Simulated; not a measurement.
A plane-wave DFT run (scalar-relativistic PAW potentials unless the input names others): input and command.

```yaml
crystal:
  lattice:
    - [-1.7574104916, 1.757483066, 1.4377565012]
    - [1.7574755941, -1.7573790394, 1.4377175771]
    - [3.308296807, 3.3082728268, 0.0001691291]
  atoms:
    - { symbol: Ag, position: [-0.0830225069, 0.0830853475, -1.4784e-06] }
    - { symbol: Ag, position: [0.5830225069, 0.4169146525, 0.5000014784] }
basis:
  ecutwfc: 420
kpoints:
  mp_grid: { grid: [12, 12, 8] }
hamiltonian:
  xc: pbesol
scf:
  occupations: { method: gaussian, width: 5.0 }
  max_iter: 50
output:
  forces: true
  eigenvalues: true
  stress: true
```

```bash
dft run input.yaml --threads 1 --pin off --max-ram 2560MiB --backend cpu --events-out ev --progress --plain --runs-dir out
```

Abridged log:
```
Basis set: ecut = 420 eV, 663 PW (Γ), exchange–correlation on 40×40×64 points (8 copies of the dense FFT grid, shifted against one another)
Bands: 37, of which v1, the nominal top of the filled ones, is band 19 counted from 1 (18 counted from 0)
Symmetry: 2 space group operations
k-points: 580 of 1152
SCF iter   1: F=—  HF=-15049.818433 eV  |F-HF|=—  |Δ(HF+E_count)|=         —  Δρ=5.19e-2  dr2=9.41e-1  ethr=1.77e-3  ⟨swp⟩=6.5  Hψ=87770  notcnv=0
SCF iter   2: F=—  HF=-15049.626060 eV  |F-HF|=—  |Δ(HF+E_count)|=   1.92e-1  Δρ=2.51e-2  dr2=2.36e-1  ethr=1.77e-3  ⟨swp⟩=1.0  Hψ=26100  notcnv=0
SCF iter   3: F=—  HF=-15049.556427 eV  |F-HF|=—  |Δ(HF+E_count)|=   6.96e-2  Δρ=5.02e-3  dr2=7.97e-3  ethr=6.20e-4  ⟨swp⟩=1.0  Hψ=20992  notcnv=0
SCF iter   4: F=—  HF=-15049.555364 eV  |F-HF|=—  |Δ(HF+E_count)|=   1.06e-3  Δρ=1.13e-3  dr2=2.40e-4  ethr=2.10e-5  ⟨swp⟩=1.2  Hψ=25619  notcnv=0
SCF iter   5: F=—  HF=-15049.555400 eV  |F-HF|=—  |Δ(HF+E_count)|=   3.57e-5  Δρ=2.20e-4  dr2=1.55e-5  ethr=6.31e-7  ⟨swp⟩=2.0  Hψ=32534  notcnv=0
SCF iter   6: F=—  HF=-15049.555392 eV  |F-HF|=—  |Δ(HF+E_count)|=   7.87e-6  Δρ=4.50e-5  dr2=6.60e-7  ethr=4.07e-8  ⟨swp⟩=1.4  Hψ=23478  notcnv=0
SCF iter   7: F=-15049.555392 eV  HF=-15049.555392 eV  |F-HF|=2.10e-9  |Δ(HF+E_count)|=   5.91e-8  Δρ=7.17e-6  dr2=1.44e-8  ethr=2.63e-10  ⟨swp⟩=8.3  Hψ=83657  notcnv=0
SCF 1 converged in 7 iterations: F = -15049.555392 eV  dr2 = 1.44e-8
SCF converged after 7 iterations
Free energy (F): -15049.555392 eV
Harris-Foulkes:  -15049.555392 eV  (|F-HF|=2.10e-9)
Internal energy: -15037.219206 eV  (E = F + TS)
E sigma→0 (E₀):  -15043.387299 eV
Entropy (-TS):   -12.336186 eV (-6168.093 meV/atom)
Fermi energy:    18.883794 eV
--- Forces (eV/Å), atoms counted from 1 ---
  atom   1  Ag     0.00074813    -0.00060522    -0.00019919
  atom   2  Ag    -0.00074813     0.00060522     0.00019919
--- Stress (GPa, compression-positive) ---
       22.930203       0.198245      -0.001971
        0.198245      22.930631      -0.001476
       -0.001971      -0.001476      22.606589
  P = ⅓ Tr σ = 22.8225 GPa (228.225 kbar)
```

Question: What should be changed?

Answer: The fault is a smearing of electronvolts (scf.occupations: {"method": "gaussian", "width": 0.15} → {"method": "gaussian", "width": 5.0}, the first being the value of the sound run). Setting it back cures it. The run converged all the same, with an energy at zero smearing 546 meV/atom above the reference's, pressure 22.82 GPa, largest force 0.001 eV/Å, no gap on the mesh, so convergence alone doesn't show that an input is right. A reference run on usual settings, whose relaxation ended at this geometry, converged, and the end of its own relaxation has pressure 0.02 GPa, largest force 0.000 eV/Å, no gap on the mesh.

It took 31 s on 1 thread of Arm Neoverse V1, with other jobs on the host, peak memory 0.71 GiB.